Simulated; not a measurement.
input.yaml:

```yaml
crystal:
  lattice:
    - [6.4654562382, -2.1661023962, -0.043564818]
    - [6.4654562382, 2.1661023962, -0.043564818]
    - [-1.2901527564, 0.0, 5.6184686208]
  atoms:
    - { symbol: Bi, position: [0.159187777, 0.159187777, 0.3156806203] }
    - { symbol: Bi, position: [0.840812223, 0.840812223, 0.6843193797] }
    - { symbol: Bi, position: [0.5730361018, 0.5730361018, 0.7939420359] }
    - { symbol: Bi, position: [0.4269638982, 0.4269638982, 0.2060579641] }
    - { symbol: Pd, position: [0.223334527, 0.223334527, 0.8320856339] }
    - { symbol: Pd, position: [0.776665473, 0.776665473, 0.1679143661] }
basis:
  ecutwfc: 500
  ecutrho_ratio: 4
kpoints:
  mp_grid: { grid: [8, 8, 6] }
hamiltonian:
  xc: r2scan
scf:
  occupations: { method: gaussian, width: 0.05 }
output:
  forces: true
  stress: true
  eigenvalues: true
  populations: true
  write_density: true
  write_potential: true
  elf: true
  volumetric_format: npy
```

Launched as:
```sh
dft run input.yaml --threads 4 --pin off --max-ram 7168MiB --backend cpu --events-out ev --progress --plain --runs-dir out
```

The chain of runs began from a cell as deposited in COD, expanded in volume.

What the program printed, in part:

```
Pseudopotentials: kind: paw
Pseudopotential: Bi, paw, valence charge 15, recommended cutoff 500 eV (meta_gga), Bi.paw
Pseudopotential: Pd, paw, valence charge 18, recommended cutoff 500 eV (meta_gga), Pd.paw
Crystal: 6 atoms, lattice volume = 157.128 Å³
Basis set: ecut = 500 eV, 3983 PW (Γ), exchange–correlation on 200×200×180 points (64 copies of the dense FFT grid, shifted against one another)
Bands: 58, of which v1, the nominal top of the filled ones, is band 48 counted from 1 (47 counted from 0)
Symmetry: 4 space group operations
Space group: C2/m (ITA 12), of the structure as read, at distance tolerance 5.4e-5 Å
k-points: 114 of 384
Initial density: superposition of atomic densities (neutral atoms: chi_scale 0, normalization atom), corrected by the library's trained network
Initial wavefunctions: pseudopotential atomic-orbital guess
Functional: x = r2scan, c = r2scan; τ floored in thin density (d = 2e-4 eV/Å³)
```

```
SCF iter   1: F=—  HF=-63616.840774 eV  |F-HF|=—  |Δ(HF+E_count)|=         —  Δρ=7.37e-3  dr2=6.60e-2  dr2_τ=1.79e-2  ethr=1.77e-3  ⟨swp⟩=7.0  Hψ=25783  notcnv=0  defer=92
SCF iter   2: F=—  HF=-63616.880196 eV  |F-HF|=—  |Δ(HF+E_count)|=   3.94e-2  Δρ=3.92e-3  dr2=1.18e-2  dr2_τ=1.58e-3  ethr=6.88e-5  ⟨swp⟩=2.0  Hψ=10288  notcnv=0  defer=341
SCF iter   3: F=—  HF=-63616.881497 eV  |F-HF|=—  |Δ(HF+E_count)|=   1.30e-3  Δρ=1.84e-3  dr2=4.89e-3  dr2_τ=1.82e-4  ethr=1.23e-5  ⟨swp⟩=2.7  Hψ=11275  notcnv=0  defer=341
SCF iter   4: F=—  HF=-63616.882282 eV  |F-HF|=—  |Δ(HF+E_count)|=   7.85e-4  Δρ=4.09e-4  dr2=4.63e-4  dr2_τ=9.41e-6  ethr=5.10e-6  ⟨swp⟩=2.0  Hψ=8537  notcnv=0  defer=341
SCF iter   5: F=—  HF=-63616.882439 eV  |F-HF|=—  |Δ(HF+E_count)|=   1.57e-4  Δρ=1.97e-4  dr2=8.82e-5  dr2_τ=1.50e-6  ethr=4.82e-7  ⟨swp⟩=2.0  Hψ=8540  notcnv=0  defer=341
SCF iter   6: F=—  HF=-63616.882443 eV  |F-HF|=—  |Δ(HF+E_count)|=   3.62e-6  Δρ=4.47e-5  dr2=6.66e-6  dr2_τ=1.88e-7  ethr=9.19e-8  ⟨swp⟩=2.0  Hψ=8357  notcnv=0  defer=341
SCF iter   7: F=—  HF=-63616.882443 eV  |F-HF|=—  |Δ(HF+E_count)|=   9.49e-7  Δρ=1.49e-5  dr2=8.92e-7  dr2_τ=1.07e-8  ethr=6.94e-9  ⟨swp⟩=2.0  Hψ=8541  notcnv=0  defer=341
SCF iter   8: F=-63616.882444 eV  HF=-63616.882444 eV  |F-HF|=3.01e-8  |Δ(HF+E_count)|=   1.91e-7  Δρ=6.21e-6  dr2=9.19e-8  dr2_τ=1.20e-9  ethr=1.04e-10  ⟨swp⟩=14.4  Hψ=54241  notcnv=0
```

```
SCF 1 converged in 8 iterations: F = -63616.882444 eV  dr2 = 9.19e-8
SCF converged after 8 iterations
Free energy (F): -63616.882444 eV
E sigma→0 (E₀):  -63616.881221 eV
Entropy (-TS):   -0.002445 eV (-0.408 meV/atom)
Fermi energy:    12.812815 eV
--- Forces (eV/Å), atoms counted from 1 ---
  atom   1  Bi     0.20824892     0.00000000     0.01955372
  atom   2  Bi    -0.20824892     0.00000000    -0.01955372
  atom   3  Bi     0.09675793     0.00000000     0.11021048
  atom   4  Bi    -0.09675793     0.00000000    -0.11021048
  atom   5  Pd     0.01124731     0.00000000    -0.05184618
  atom   6  Pd    -0.01124731     0.00000000     0.05184618
--- Stress (GPa, compression-positive) ---
       -1.691836       0.000000       0.015673
        0.000000      -1.921311       0.000000
        0.015673       0.000000      -1.800067
  P = ⅓ Tr σ = -1.8044 GPa (-18.044 kbar)
--- Löwdin populations: 6 sites ---
  site symbol       q [e]
     0     Bi     15.1653
     1     Bi     15.1653
     2     Bi     15.2262
     3     Bi     15.2262
     4     Pd     17.3612
     5     Pd     17.3612
```

In short (r²SCAN): pressure -1.8 GPa, gap on the mesh zero (metallic), largest force component 0.208 eV/Å.

Cost: 46 s on 4 threads of AMD EPYC 7R43 64-Core Processor (Zen 3) (shared host), peak memory 1.6 GiB.

For elements this heavy, spin–orbit coupling would shift levels and gaps; it isn't included here.
